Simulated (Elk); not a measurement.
# NaCl under changes of volume

One of the cells (21.907 Å³/atom); the others are scaled copies at fixed shape and fractional positions:

```
Cl Na
1.0
     3.52538    0.00000    0.00000
     0.00000    3.52538    0.00000
     0.00000    0.00000    3.52538
Cl Na
1 1
Direct
  0.50000 0.50000 0.50000
  0.00000 0.00000 0.00000
```

Measurements of this composition are mostly on another form, of space group No. 225.

| Quantity | Value |
| --- | --- |
| Program | Elk 11.2.3 (patched build) |
| Functional | PBEsol |
| Potentials or basis | APW+lo converged |
| rgkmax | 10 |
| k mesh | 8 × 8 × 8 |
| Occupations | fermi-dirac, width 0.05 eV |
| Spin | no spin polarisation |

```tsv
volume (Å³/atom)	energy over the lowest point (meV/atom)	gap on the mesh (eV)
20.189	0.30	4.04
20.619	0.00	3.97
21.048	?	?
21.907	7.74	3.77
22.337	12.68	3.72
22.766	18.58	3.66
```

Task: What does the run at 21.048 Å³/atom give?

Result: Energy over the lowest point 1.26 meV/atom; gap on the mesh 3.90 eV.

Worked out: A Birch-Murnaghan fit of order 3 (a polynomial in V^(-2/3)) to the other rows has its minimum at 20.48 Å³/atom with B0 = V·E''(V) = 29 GPa and B' = 4.7. It gives 1.25 meV/atom at 21.048 Å³/atom, against the run's 1.26. A straight line through the other rows of the gap, of slope -3.17 eV per unit of ln V, gives 3.91 eV, against the run's 3.90.

Energies are extrapolated to zero smearing.

A mesh can miss the band edges.

Run times: 6 timed runs behind this (PBEsol equation of state; inputs of 2 atoms) took 24 to 27 s of wall time each (median 26 s), on 4 threads of Arm Neoverse V2. Launch command: `OMP_NUM_THREADS=4 elk`. The hosts were shared, so the times are rough.
